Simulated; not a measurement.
ReH8Br6N2: Quadrupolar parameters

The cell is a computed structure from the Materials Project (it need not be an observed phase), atoms as given.

```cif
data_structure
_symmetry_space_group_name_H-M 'P 1'
_symmetry_Int_Tables_number 1
_cell_length_a 7.3921
_cell_length_b 7.3921
_cell_length_c 7.3921
_cell_angle_alpha 60.000
_cell_angle_beta 60.000
_cell_angle_gamma 60.000
_cell_volume 285.62
loop_
_atom_site_label
_atom_site_type_symbol
_atom_site_fract_x
_atom_site_fract_y
_atom_site_fract_z
_atom_site_occupancy
Re1 Re 0.00000 0.00000 0.00000 1
H2 H 0.07868 0.30711 0.30711 1
H3 H 0.69289 0.69289 0.92132 1
H4 H 0.69289 0.69289 0.69289 1
H5 H 0.69289 0.92132 0.69289 1
H6 H 0.30711 0.07868 0.30711 1
H7 H 0.30711 0.30711 0.07868 1
H8 H 0.30711 0.30711 0.30711 1
H9 H 0.92132 0.69289 0.69289 1
Br10 Br 0.75901 0.75901 0.24099 1
Br11 Br 0.24099 0.75901 0.75901 1
Br12 Br 0.75901 0.24099 0.24099 1
Br13 Br 0.75901 0.24099 0.75901 1
Br14 Br 0.24099 0.75901 0.24099 1
Br15 Br 0.24099 0.24099 0.75901 1
N16 N 0.25000 0.25000 0.25000 1
N17 N 0.75000 0.75000 0.75000 1
```

Atoms are numbered from 1 in the order listed; like atoms form one site, named after its first atom.

Computed with an electronic-structure code: DFT, PBE, plane waves and PAW, scalar-relativistic, collinear spin, 420 eV cutoff, Γ-centred 5×5×5 k-points, Fermi–Dirac smearing 0.02 eV. Start moments as typed (μB): 2 on each Re, none on the rest.

C_Q = eQV_zz/h, which is 24.18 MHz for Q = 1 b and V_zz = 10²¹ V/m²; η = (V_xx − V_yy)/V_zz. ν_Q = 3|C_Q|/[2I(2I − 1)].

¹⁸⁵Re: I = 5/2, Q = 2180 mb; ²H: I = 1, Q = 2.858 mb; ⁸¹Br: I = 3/2, Q = 257.9 mb; ¹⁴N: I = 1, Q = 20.44 mb. Quadrupole moments are those of Pyykkö's year-2017 table.

(1) Give the quadrupolar parameters of the distinct sites.

Results:

(1) 

```
site  atoms (order as listed)     first shell  C_Q (MHz)     η  ν_Q (MHz)
  Re                        1  6 Br at 2.52 Å          0     –          0
   H      2, 3, 4, 5, 6, 7, …   1 N at 1.03 Å      0.207  0.00      0.311
  Br   10, 11, 12, 13, 14, 15  1 Re at 2.52 Å        194  0.00       96.8
   N                   16, 17   4 H at 1.03 Å          0     –          0
```

An axis of threefold or higher order runs through H and Br, so V_zz lies along it and η is zero. Re and N sit on a cubic site, where every gradient vanishes.

Without spin–orbit coupling the gradients at and beside Re can be off by some per cent, at some sites by more. The lattice is static: at room temperature ammonium may turn and average the couplings of its hydrogen. All moments are parallel here, as the start or the cell imposes; many such compounds order antiparallel, where fields and spin densities carried over to other atoms largely cancel. The magnetic order is the one that the run reached from its start moments, not necessarily the measured one.

A run of the calculation behind this (17 atoms in its input) needed 41 s of wall time on one thread of Arm Neoverse V1. Launch command: `dft run input.yaml --threads 1 --pin off --max-ram 2560MiB --backend cpu --events-out ev --progress --plain --runs-dir out`. The host was shared with other jobs. The program was a development build.
